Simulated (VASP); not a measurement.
# Cd2SeS under changes of volume

One of the cells (27.213 Å³/atom); the others are scaled copies at fixed shape and fractional positions:

```
CELL_PARAMETERS angstrom
4.25601 0.00000 0.00000
-2.12800 3.68581 0.00000
0.00000 0.00000 6.93899
ATOMIC_POSITIONS crystal
Cd 0.33333 0.66667 0.01031
Cd 0.00000 0.00000 0.48948
Se 0.33333 0.66667 0.62654
S 0.00000 0.00000 0.12167
```

The cell comes from a database or a generator and needn't be the stable form of this composition.

```yaml
Program: VASP 6.6.1
Functional: r2SCAN
Potentials_or_basis: VASP PAW PBE potentials, release 64 (Cd, Se, S)
Cutoff: 520 eV
k_mesh: 6 × 6 × 4
Occupations: gaussian, width 0.02 eV
Spin: no spin polarisation
```

```csv
volume (Å³/atom),energy over the lowest point (meV/atom),pressure (GPa),gap on the mesh (eV),largest force (eV/Å)
26.124,8.42,2.5,1.30,0.028
26.668,2.08,1.2,1.25,0.015
27.213,0.00,0.0,1.20,0.008
27.757,?,?,?,?
28.301,6.83,-2.0,1.10,0.038
```

Question: What does the run at 27.757 Å³/atom give?

Answer: Energy over the lowest point 1.71 meV/atom; pressure -1.0 GPa; gap on the mesh 1.15 eV; largest force 0.023 eV/Å.

Worked out: A Birch-Murnaghan fit of order 2 (a polynomial in V^(-2/3)) to the other rows has its minimum at 27.23 Å³/atom with B0 = V·E''(V) = 56 GPa at fixed shape and positions, which overstates the stiffness. It gives 1.69 meV/atom at 27.757 Å³/atom, against the run's 1.71, and -dE/dV = -1.0 GPa, against -1.0. A straight line through the other rows of the gap, of slope -2.5 eV per unit of ln V (its deformation potential), gives 1.15 eV, against the run's 1.15.

Energies are extrapolated to zero smearing.

Caveats: the PAW data sets were made with another functional, which shifts forces and pressure a little.

Spin-orbit coupling on Cd, Se is left out.

Cost: 5 timed runs behind this (r2SCAN equation of state; inputs of 4 atoms) took 67 to 84 s of wall time each (median 71 s), on 2 MPI ranks of Intel Xeon 6975P-C (Granite Rapids). Launch command: `mpirun -np 2 vasp_std > vasp.out`. The hosts were shared, so the times are rough.
